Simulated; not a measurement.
## Settings compared: Zr6Al2Fe

The command:

```bash
dft run input.yaml --threads 1 --pin off --max-ram 2560MiB --backend cpu --events-out ev --progress --plain --runs-dir out
```

Input:

```yaml
crystal:
  lattice:
    - [7.857888, 0.0, 0.0]
    - [-3.928944, 6.805133, 0.0]
    - [0.0, 0.0, 3.333652]
  atoms:
    - { symbol: Zr, position: [0.2531, 0.0, 0.5] }
    - { symbol: Zr, position: [0.7469, 0.7469, 0.5] }
    - { symbol: Zr, position: [0.0, 0.2531, 0.5] }
    - { symbol: Al, position: [0.3333, 0.6667, 0.5] }
    - { symbol: Al, position: [0.6667, 0.3333, 0.5] }
    - { symbol: Fe, position: [0.0, 0.0, 0.0] }
    - { symbol: Zr, position: [0.6035, 0.0, 0.0] }
    - { symbol: Zr, position: [0.3965, 0.3965, 0.0] }
    - { symbol: Zr, position: [0.0, 0.6035, 0.0] }
  symmetry: { tolerance: 0.0003 }
kpoints:
  mp_grid: { grid: [3, 3, 5], shift: [0, 0, 0] }
magnetization:
  spin_polarized: false
scf:
  occupations: { method: gaussian, width: 0.0322 }
hamiltonian:
  pseudopotentials: { kind: paw }
  xc: r2scan
basis:
  ecutwfc: 500
output:
  forces: true
  stress: true
  eigenvalues: true
```

Origin of the cell: a database entry, scaled a little.

Output of this run (shortened):

```
SCF iter   1: F=—  HF=-30738.906199 eV  Δρ=1.33e-2  dr2=4.47e-1  dr2_τ=1.29e-1
SCF iter   2: F=—  HF=-30739.297506 eV  Δρ=4.57e-2  dr2=4.49e0  dr2_τ=6.08e-2  defer=31  recentre
SCF iter   3: F=—  HF=-30739.142238 eV  Δρ=1.11e-2  dr2=2.96e-1  dr2_τ=2.37e-3  defer=31
SCF iter   4: F=—  HF=-30739.129555 eV  Δρ=4.48e-3  dr2=3.77e-2  dr2_τ=1.29e-3  defer=31
SCF iter   5: F=—  HF=-30739.125989 eV  Δρ=2.30e-3  dr2=9.94e-3  dr2_τ=3.31e-4  defer=31
[… 3 lines left out …]
SCF iter   9: F=—  HF=-30739.125546 eV  Δρ=2.50e-5  dr2=7.59e-7  dr2_τ=6.71e-8  defer=31
SCF iter  10: F=—  HF=-30739.125546 eV  Δρ=1.35e-5  dr2=3.02e-7  dr2_τ=1.13e-8  defer=31
SCF iter  11: F=—  HF=-30739.125546 eV  Δρ=1.64e-5  dr2=5.55e-7  dr2_τ=4.81e-9  defer=31
SCF iter  12: F=—  HF=-30739.125546 eV  Δρ=2.51e-5  dr2=1.38e-6  dr2_τ=1.44e-8  defer=31  recentre
SCF iter  13: F=-30739.125546 eV  HF=-30739.125546 eV  Δρ=1.40e-6  dr2=3.76e-9  dr2_τ=1.06e-10
SCF 1 converged in 13 iterations: F = -30739.125546 eV  dr2 = 3.76e-9
SCF converged after 13 iterations
Free energy (F): -30739.125546 eV
Harris-Foulkes:  -30739.125546 eV  (|F-HF|=3.22e-9)
Internal energy: -30739.117808 eV  (E = F + TS)
E sigma→0 (E₀):  -30739.121677 eV
Entropy (-TS):   -0.007738 eV (-0.860 meV/atom)
Fermi energy:    13.277509 eV
--- Per-component energies (eV) ---
  E_band       = -929.020653
  E_kinetic    = 2399.401316
  E_local      = -8167.059452  (includes V_loc(G=0)·N_el)
  E_nonlocal   = 715.340020
  E_hartree    = 3172.913386
  E_xc         = -1121.961909
  E_vxc        = -1498.487050  (∫ρ·V_xc dr)
  E_paw        = -20149.987006  (= ΣΔE_a)
  E_vpaw       = -813.351975  (= ΣTr[D̂ρ^β])
  E_aug_tail   = 0.000320  (compensation charges beyond the density's cutoff)
  E_vtau       = 89.304598  (kinetic-family band-sum trace: ∫τ·v_τ [+ j·A + Jᵃ·Aᵃ] dr)
  E_ewald      = -7586.366343
  E_core_change = -1.398141  (= ΣΔE_core)
  E_smearing   = -0.007738  (= −TS)
  Σ components = -30739.125546   (vs F -30739.125546, Δ=0.00e0)
--- Forces (eV/Å), atoms counted from 1 ---
  atom   1  Zr    -0.325251     0.000000     0.000000
[… 3 lines left out …]
  atom   5  Al     0.000000     0.000000     0.000000
  atom   6  Fe    -0.000000     0.000000     0.000000
  atom   7  Zr    -0.017931    -0.000000     0.000000
  atom   8  Zr     0.008966     0.015529     0.000000
  atom   9  Zr     0.008966    -0.015529     0.000000
  max |Σ_I F_I| component: 6.42e-17 eV/Å
--- Stress (GPa, compression-positive) ---
        1.777182       0.000000       0.000000
        0.000000       1.777182       0.000000
        0.000000       0.000000       0.954326
  P = ⅓ Tr σ = 1.5029 GPa (15.029 kbar)
```

The same input was run again with these changes:

1. `basis.ecutwfc` 500 → "40.4 Ry"; `basis.ecutrho_ratio` default → 4
2. `kpoints.mp_grid.shift` [0, 0, 0] → [0.5, 0.5, 0.5]
3. `total_charge` default → -1
4. `scf.n_extra_bands` default → 0; `scf.occupations` { method: gaussian, width: 0.0322 } → { method: fermi_dirac, width: 0.3 }; `scf.max_iter` default → 80

```
 run            end  SCF iterations  P (GPa)  max force component (eV/Å)  moment (μB)  ΔE(σ→0) (meV/atom)
base      converged              13     1.50                       0.325            –                   0
   1      converged              13     1.50                       0.324            –               -1.19
   2      converged              13     1.80                       0.419            –              -12.99
   3      converged              15        –                       0.378            –                   –
   4  input refused               0        –                           –            –                   –
```

Energies are compared only where functional, datasets, charge and starting cell are the same.

Caveats of the base run: no spin polarisation, so a magnetic state may lie lower; the k mesh is coarse if the cell is a metal.

Run 2: the k mesh keeps only part of the crystal's symmetry.
Run 3: charged cell with a uniform background, whose pressure depends on convention.

Time of the base run: 32 s on 1 thread of Arm Neoverse V1, with other jobs on the host, peak memory 0.77 GiB, from the program's own first density.
